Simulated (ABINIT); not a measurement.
Write the native input for ABINIT 10.8.3 (patched build) that does the following.

```
Task                                            : equation of state
Functional                                      : PBE
Potentials or basis                             : JTH PAW PBE v2.0
Cutoff                                          : 1116 eV
k mesh                                          : 9 × 9 × 9
Occupations                                     : fermi-dirac, width 0.05 eV
Spin                                            : collinear spin, ferromagnetic start
Starting moments                                : [0.0, 1.0] μB
Fine-grid cutoff                                : 1714.32 eV
Exchange and correlation inside the PAW spheres : full angular mesh (pawxcdev 0, this build's default; the released program takes 1)
```

ZnNi:

```
Zn Ni
1.0
     2.90830    0.00000    0.00000
     0.00000    2.90830    0.00000
     0.00000    0.00000    2.90830
Zn Ni
1 1
Direct
  0.50000 0.50000 0.50000
  0.00000 0.00000 0.00000
```

The input as run:

run.abi

```
# Datasets: one volume each
ndtset 7
getwfk -1
scalecart1 3*0.9795861087
scalecart2 3*0.9864848297
scalecart3 3*0.9932883884
scalecart4 3*1.0000000000
scalecart5 3*1.0066227096
scalecart6 3*1.0131594038
scalecart7 3*1.0196128224

# Pseudopotentials
pp_dirpath "./"
pseudos "Zn.GGA_PBE-JTH.xml, Ni.GGA_PBE-JTH.xml"

# Structure
acell 3*1.0
rprim
     5.4958904882     0.0000000000     0.0000000000
     0.0000000000     5.4958904882     0.0000000000
     0.0000000000     0.0000000000     5.4958904882
ntypat 2
znucl 30 28
natom 2
typat 1 2
xred
     0.5000000000     0.5000000000     0.5000000000
     0.0000000000     0.0000000000     0.0000000000

# Plane-wave basis
ecut 1115.666836 eV
pawecutdg 63.0

# k points
kptopt 1
ngkpt 9 9 9
nshiftk 1
shiftk 0.0 0.0 0.0

# Exchange and correlation
ixc 11

# Bands and occupations
nband 20
occopt 3
tsmear 0.05 eV

# Spin
nsppol 2
spinat
     0.0000000000     0.0000000000     0.0000000000
     0.0000000000     0.0000000000     1.0000000000

# SCF cycle
nstep 100
tolvrs 1.0e-9

# Output
iomode 3
prtwf 1
prtden 0
prteig 0
prtebands 0
```

Potentials or basis: JTH PAW PBE v2.0.

Command:

```sh
$ abinit run.abi > log 2>&1
```

Results of the run:

```json
{
  "Equilibrium volume": "12.13 Å³/atom",
  "Bulk modulus": "147 GPa",
  "Pressure derivative of the bulk modulus": "4.8"
}
```

Caveat: pressures at fixed basis lie under the slope of the energies.

Run time: 19 min on 1 thread of Intel(R) Xeon(R) Platinum 8488C (Sapphire Rapids), on a shared host, peak memory 0.23 GiB.
